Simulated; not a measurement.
Consider a crystal of ZnCdSe2 in space group P-6m2 (No. 187), with Zn on 1b; Cd on 1a; Se on 1e and 1f.

These are results of DFT PBE, scalar-relativistic, plane waves, PAW, not measurements. Cutoff 420 eV, Γ-centred mesh, Gaussian smearing, no spin polarisation.

Formation energies are uncorrected and refer to the elements' standard structures at the same level.

Task: Give the relaxed lattice parameters and positions.

Result:

Space group P-6m2 (No. 187). a = 4.648 Å, b = 4.648 Å, c = 5.869 Å, α = 90.00°, β = 90.00°, γ = 120.00°
```tsv
atom	site	symmetry	x	y	z
Zn	1b	-6m2	0.0000	0.0000	0.5000
Cd	1a	-6m2	0.0000	0.0000	0.0000
Se	1e	-6m2	0.6667	0.3333	0.0000
Se	1f	-6m2	0.6667	0.3333	0.5000
```

Zn has 3 Se at 2.68 Å and 2 Cd at 2.93 Å; around Cd lie 3 Se at 2.68 Å and 2 Zn at 2.93 Å; around Se on its first site lie 3 Cd at 2.68 Å and 2 Se at 2.93 Å; Se on its second site has 3 Zn at 2.68 Å and 2 Se at 2.93 Å. Another local minimum with the same sites may exist.

Task: And its energy and gap?

Result: The formation energy is −0.06 eV/atom and the gap on the 12×12×8 mesh of the 4-atom cell is 0 eV (a metal).

The last run used Gaussian smearing of 0.10 eV. The reference form of Se is held partly by dispersion forces, which this level lacks. Symmetry constrained the relaxation, so the result can be a saddle point. Another cell of ZnCdSe2 relaxed alike, in P-4m2 (a Materials Project cell), lies 0.60 eV/atom lower, so this cell isn't the stable form at this level.

Wall time of the runs with 4 atoms in the input, where recorded: PBE single point, 8.1 s; PBE cell relaxation (3 runs), 1.7 to 2.7 min each. They ran on one thread of Intel Xeon at 2.7 GHz. Launch command: `dft run input.yaml --threads 1 --pin off --max-ram 2560MiB --backend cpu --events-out ev --progress --plain --runs-dir out`. Each time covers all that its run computed. The hosts were shared, so the times are rough. The program was a development build.
